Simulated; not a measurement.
**Structure relaxation of CoAs₂**

Theory: DFT PBE, scalar-relativistic, plane waves, PAW. Cutoff 420 eV, Γ-centred k mesh, Gaussian smearing, no spin polarisation in the final step.

The start is a database structure of CoAs₂, space group P2_1/c (No. 14).

```yaml
crystal:
  lattice:
    - [5.88352, 0.00000, 0.00000]
    - [0.00000, 5.84492, 0.00000]
    - [-2.58235, 0.00000, 5.34386]
  atoms:
    - { symbol: Co, position: [0.72901, 0.00147, 0.71560] }
    - { symbol: Co, position: [0.27099, 0.50147, 0.78440] }
    - { symbol: Co, position: [0.27099, 0.99853, 0.28440] }
    - { symbol: Co, position: [0.72901, 0.49853, 0.21560] }
    - { symbol: As, position: [0.65672, 0.36596, 0.82571] }
    - { symbol: As, position: [0.34328, 0.86596, 0.67429] }
    - { symbol: As, position: [0.34328, 0.63404, 0.17429] }
    - { symbol: As, position: [0.65672, 0.13404, 0.32571] }
    - { symbol: As, position: [0.84588, 0.63311, 0.63293] }
    - { symbol: As, position: [0.15412, 0.13311, 0.86707] }
    - { symbol: As, position: [0.15412, 0.36689, 0.36707] }
    - { symbol: As, position: [0.84588, 0.86689, 0.13293] }
```

Steps on the 8×6×8 mesh (12 atoms). 3 of 6 steps are shown, and the free energy counts from the last. Trial steps that were taken back and renewals of the plane-wave basis can be among the rows.

```json
{"step": "1", "ΔF (meV/atom)": "4.3", "V (Å³/atom)": "15.31", "P (GPa)": "3.33", "largest force component (eV/Å)": "0.164"}
{"step": "2", "ΔF (meV/atom)": "0.4", "V (Å³/atom)": "15.61", "P (GPa)": "0.49", "largest force component (eV/Å)": "0.057"}
{"step": "6", "ΔF (meV/atom)": "0.0", "V (Å³/atom)": "15.66", "P (GPa)": "0.01", "largest force component (eV/Å)": "0.001"}
```

A final relaxation ran on a 8×6×8 mesh. The relaxed crystal, P2_1/c (No. 14):

```
Co As
1.0
     5.92929    0.00000    0.00000
     0.00000    5.88405    0.00000
    -2.61199    0.00000    5.38660
Co As
4 8
Cartesian
  2.4514 0.0036 3.8451
  -0.4401 2.9456 4.2348
  0.8659 5.8805 1.5415
  3.7574 2.9384 1.1518
  1.7409 2.1434 4.4437
  0.2704 5.0855 3.6362
  1.5764 3.7406 0.9429
  3.0469 0.7986 1.7504
  3.3706 3.7287 3.4017
  -1.3593 0.7866 4.6782
  -0.0533 2.1554 1.9849
  4.6766 5.0974 0.7084
```

* Volume per atom: 15.66 Å³
* Density: 7.38 g/cm³
* Energy over the elements: -0.322 eV/atom
* Gap on the 8×6×8 mesh: 0.15 eV

Formation energies are uncorrected and refer to the elements' standard structures at the same level.

The final run used a 8×6×8 mesh on its 12-atom cell and 0.01 eV smearing.

Symmetry constrained the relaxation, so the result can be a saddle point.

Cost: 2 runs of about 19 core-minutes in all, on Intel Xeon Platinum 8259CL (Skylake/Cascade Lake) (shared hosts).